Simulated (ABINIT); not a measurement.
AlP:

```xyz
2
Lattice="0.0000 2.7255 2.7255 2.7255 0.0000 2.7255 2.7255 2.7255 0.0000" Properties=species:S:1:pos:R:3 pbc="T T T"
P     4.0882    4.0882    4.0882
Al    0.0000    0.0000    0.0000
```

Base run:

```yaml
Program: ABINIT 10.8.3 (patched build)
Functional: TB-mBJ
Potentials_or_basis: JTH PAW LDA v2.0
Cutoff: 653 eV
k_mesh: 8 × 8 × 8
Occupations: fermi-dirac, width 0.05 eV
Spin: no spin polarisation
```

Its results: band gap on the k mesh 2.38 eV, indirect (least direct gap 4.28 eV).

Problem. The run is repeated on the same cell with these changes: functional from TB-mBJ to LDA; cutoff from 653 eV to 544 eV; fine-grid cutoff from 1251.72 eV to 1088.46 eV. What comes out?

Solution. Band gap on the k mesh 1.44 eV, indirect (least direct gap 3.14 eV).

Caveats: the constant c of TB-mBJ comes from the pseudo density here, which moves gaps by up to 0.3 eV between sets of potentials (some runs).

Wall times with 2 atoms in the input: LDA band structure, 27 s; TB-mBJ band structure, 3.7 min. They ran on one thread of Intel Xeon 6975P-C (Granite Rapids). Launch command: `abinit run.abi > log 2>&1`. This isn't a like-for-like benchmark. The hosts were shared with other jobs, which can slow a run.
